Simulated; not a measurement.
Here is a calculation.

Contents of input.yaml:

```yaml
crystal:
  lattice:
    - [3.8417188846, 0.0, 0.0]
    - [-1.9208594423, 3.3270261483, 0.0]
    - [0.0, 0.0, 6.33293273]
  atoms:
    - { symbol: Ga, position: [0.3333333333, 0.6666666667, 5.449e-05] }
    - { symbol: Ga, position: [0.6666666667, 0.3333333333, 0.50005449] }
    - { symbol: P, position: [0.3333333333, 0.6666666667, 0.37394551] }
    - { symbol: P, position: [0.6666666667, 0.3333333333, 0.87394551] }
hamiltonian:
  xc: rpbe
  pseudopotentials: { kind: paw }
kpoints:
  mp_grid: { grid: [8, 8, 4] }
scf:
  occupations: { method: fermi_dirac, width: 0.05 }
output:
  forces: true
  stress: true
relax:
  f_tol: 0.01
  max_steps: 40
  cell: { stress_tol: 0.05 }
```

Potentials or basis: built-in PAW.

Command:

```bash
$ dft run input.yaml --threads 2 --pin off --max-ram 5120MiB --backend cpu --events-out ev --progress --plain --runs-dir out
```

**Question.** What does it give for the relaxed cell?

**Answer.** a = 3.917 Å, b = 3.917 Å, c = 6.449 Å, α = 90.00°, β = 90.00°, γ = 120.00°.

**Question.** What does it give for the space group after relaxing (to 0.05 Å)?

**Answer.** P6_3mc (No. 186).

**Question.** What does it give for the band gap on the k mesh?

**Answer.** 1.31 eV.

**Question.** Estimate the relaxed volume.

**Answer.** 21.43 Å³/atom.

Step by step:
```tsv
step	energy change (eV)	largest force (eV/Å)	volume (Å³)
1	0.0000	0.0051	80.94
2	-0.0581	0.0029	84.19
3	-0.0639	0.0001	85.56
4	-0.0639	0.0001	85.71
5	-0.0652	0.0001	85.71
```

Caveat: the plane-wave basis is chosen anew once the cell has moved, so the energies of steps on either side of that aren't comparable; the PAW data sets come from PBE, with cores solved anew for the run's functional, which leaves a small shift of forces and pressure. A k mesh can miss the band edges.

Time and hardware: the RPBE cell relaxation behind this (4 atoms in its input) took 12 s of wall time on 2 threads of Arm Neoverse V2, with a peak memory of 0.31 GiB. The host was shared, so the time is rough. The program was a development build.
